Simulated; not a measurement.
**GaP (F-43m): calculation of the dielectric tensor and Born charges from a Python script**

How polarisable is GaP (F-43m), and how large are its Born charges? A script is to give a calculation of the dielectric tensor and Born charges; the system is GaP (F-43m).

All numbers are computed with an electronic-structure code, driven from Python. Level of theory: DFT PBEsol, plane waves, PAW.

**1. The system**

Symmetry: F-43m, No. 216, cubic system. The conventional cell has a = 5.451 Å, b = 5.451 Å, c = 5.451 Å, α = 90.00°, β = 90.00°, γ = 90.00°. Ga (site symmetry -43m) has 4 P at 2.36 Å as nearest neighbours. Around P (site symmetry -43m) lie 4 Ga at 2.36 Å.

The script holds or builds the structure itself.

**2. The code**

File run_eps.py:

```python
'''High-frequency dielectric tensor and Born charges of GaP.'''

import warnings

import dft as az
import numpy as np


def main() -> None:
    warnings.simplefilter('ignore', az.DeckWarning)

    gap = (
        az.Lattice.of((0.0, 2.72525, 2.72525), (2.72525, 0.0, 2.72525), (2.72525, 2.72525, 0.0))
        .atom('Ga', (0.0, 0.0, 0.0))
        .atom('P', (0.25, 0.25, 0.25))
    )

    # an insulator: whole occupations
    setup = (
        gap.calculation()
        .basis(630)
        .mixing('anderson', ndim=8, beta=0.4)
        .scf(lower_state_search='standard')
        .kpoints(6, 6, 6)
        .functional('pbesol')
        .occupations('fixed')
        .dielectric()
    )
    outcome = setup.run(threads=1, backend='cpu')
    response = outcome.dielectric
    eps = np.asarray(response.eps_inf)

    values = np.linalg.eigvalsh(eps)
    print('principal values of eps_inf:', np.round(values, 3))
    print('refractive indices:', np.round(np.sqrt(values), 3))
    for site, z in zip(outcome.lattice.sites, response.zstar_e):
        print(f'{site.symbol:2s} Z* trace/3 = {np.trace(z) / 3:+.3f} e')
    print(f'charge neutrality missed by {response.zstar_sum_residual_pre_e:.4f} e before the sum rule')


if __name__ == '__main__':
    main()
```

**3. What the engine is handed**

The package turns the script's settings into the engine's input:

```yaml
crystal:
  lattice:
    - [0.0, 2.72525, 2.72525]
    - [2.72525, 0.0, 2.72525]
    - [2.72525, 2.72525, 0.0]
  atoms:
    - { symbol: Ga, position: [0.0, 0.0, 0.0] }
    - { symbol: P, position: [0.25, 0.25, 0.25] }
basis:
  ecutwfc: 630.0
kpoints:
  mp_grid:
    grid: [6, 6, 6]
hamiltonian:
  xc: pbesol
scf:
  lower_state_search: standard
  mixing:
    algorithm: anderson
    beta: 0.4
    ndim: 8
  occupations:
    method: fixed
dielectric: {}
```

**4. The run**

The run is started by

```sh
$ python run_eps.py
```

Q: Predict the main results. Wanted: free energy; gap on the mesh; electronic dielectric constant; largest mean Born charge.

As calculated:

```
                      quantity                               value
                   free energy  -4484.0414 eV (-2242.0207 eV/atom)
               gap on the mesh                             1.51 eV
electronic dielectric constant                               10.68
      largest mean Born charge                       +2.12 e on Ga
```

What this shows: The mean electronic dielectric constant of 10.68 means a refractive index near 3.27 below the gap, the same along all axes. The ions' share of the static constant isn't in it. On the mesh the gap is 1.51 eV; the true edges may lie between its points. Measured gap of GaP: 2.34 eV (indirect; 10 K; quoted in “Stacking defects in GaP nanowires: Electronic structure and optical properties”, 2018, arxiv:1810.01194). This calculation gives 1.51 eV (-35.5 %). Semilocal functionals underestimate gaps, which is the main cause of such a shortfall; excitons and temperature, left out, lower measured gaps and so can't explain it. Caveats:
- Under fixed occupations the level called the Fermi level is the highest filled one on the SCF mesh; off the mesh a filled band can lie a little above it.
- Pressure is positive in compression.
- This is the electronic (clamped-ion) response; a semilocal gap that is too small tends to raise it. The typed mesh is that of the SCF; the response is solved on denser meshes that the run picks.

**Sources of the measured values.**

From “Stacking defects in GaP nanowires: Electronic structure and optical properties”, 2018, arxiv:1810.01194, for a bulk crystal of GaP at 10 K: band gap 2.34 eV (indirect).

Cost: of two timed runs behind this (inputs of 2 atoms), the shorter took 35 s of wall time and the longer 36 s, on one thread of Arm Neoverse V2. The hosts were shared with other jobs. The program was a development build.
